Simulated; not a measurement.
# GeS: normal modes

The task, for GeS: relax the cell and compute the harmonic modes.

Computed with an electronic-structure code (DFT PBEsol, scalar-relativistic, plane waves, PAW, unless a step's input says otherwise).

2 further runs of the same task are left out: 2 that didn't finish.

## 1. The system as given

The structure is orthorhombic, space group Cmcm (No. 63). Conventional cell: a = 3.868 Å, b = 11.058 Å, c = 3.862 Å, α = 90.00°, β = 90.00°, γ = 90.00°. Ge (site symmetry m2m) has 1 S at 2.35 Å as nearest neighbours. S (site symmetry m2m) has 1 Ge at 2.35 Å as nearest neighbours.

Structure file:

```xyz
4
Lattice="1.9341 -5.5290 0.0000 1.9341 5.5290 0.0000 0.0000 0.0000 3.8618" Properties=species:S:1:pos:R:3 pbc="T T T"
Ge    1.9341   -3.9997    0.9654
Ge    1.9341    3.9997    2.8963
S     1.9341   -1.6487    0.9654
S     1.9341    1.6487    2.8963
```

The structure comes from the Materials Project (structure only).

## 2. Quick check of gap, pressure and forces

Contents of input.yaml:

```yaml
crystal:
  lattice:
    - [1.9341189539, -5.5289978241, 0.0]
    - [1.9341189539, 5.5289978241, 0.0]
    - [0.0, 0.0, 3.86175071]
  atoms:
    - { symbol: Ge, position: [0.86169985, 0.13830015, 0.25] }
    - { symbol: Ge, position: [0.13830015, 0.86169985, 0.75] }
    - { symbol: S, position: [0.64909672, 0.35090328, 0.25] }
    - { symbol: S, position: [0.35090328, 0.64909672, 0.75] }
basis:
  ecutwfc: 420
kpoints:
  mp_grid: { grid: [6, 6, 6] }
hamiltonian:
  xc: pbesol
scf:
  occupations: { method: gaussian, width: 0.1 }
output:
  forces: true
  stress: true
  eigenvalues: true
```

Run with:

```
$ dft run input.yaml --threads 2 --pin off --max-ram 5120MiB --backend cpu --events-out ev --progress --plain --runs-dir out
```

The program printed, cut to the lines that bear on the results:

```text
Warning: RAYON_NUM_THREADS=2 ignored (pool sized by the plan → 2); use --threads N
[...]
Pseudopotentials: kind: paw
Pseudopotential: Ge, paw, valence charge 14, recommended cutoff 420 eV (normal), Ge.paw
Pseudopotential: S, paw, valence charge 6, recommended cutoff 420 eV (normal), S.paw
Functional definition: PBEsol
[...]
Crystal: 4 atoms, lattice volume = 82.593 Å³
Basis set: ecut = 420 eV, 1637 PW (Γ), exchange–correlation on 80×80×54 points (8 copies of the dense FFT grid, shifted against one another)
Bands: 24, of which v1, the nominal top of the filled ones, is band 20 counted from 1 (19 counted from 0)
Symmetry: 8 space group operations
Space group: Cmcm (ITA 63), of the structure as read, at distance tolerance 4.4e-5 Å
[...]
SCF converged after 7 iterations
Free energy (F): -10277.825509 eV
[...]
E sigma→0 (E₀):  -10277.825504 eV
Entropy (-TS):   -0.000010 eV (-0.002 meV/atom)
Fermi energy:    7.796684 eV
[...]
--- Forces (eV/Å), atoms counted from 1 ---
  atom   1  Ge     0.00000000    -0.10911004     0.00000000
  atom   2  Ge    -0.00000000     0.10911004     0.00000000
  atom   3  S     -0.00000000     0.17626424     0.00000000
  atom   4  S      0.00000000    -0.17626424     0.00000000
[...]
--- Stress (GPa, compression-positive) ---
       -2.247900      -0.000000       0.000000
       -0.000000      -0.724785       0.000000
        0.000000       0.000000      -2.207565
  P = ⅓ Tr σ = -1.7268 GPa (-17.268 kbar)
--- Band table (eV; the first three rows and the last of 52) ---
[... band rows left out ...]
[...]
```

Wall time 8.2 s (2 threads of Intel Xeon Platinum 8259CL at 2.50GHz (Skylake/Cascade Lake), shared host); peak memory 0.46 GiB.

The probe gives pressure -1.7 GPa, largest force 0.18 eV/Å, gap on this mesh 0.42 eV. The gap decides the next run's mesh: 10×10×10 points and a smearing of 0.02 eV.

(Part 1 of 3 ends here.)
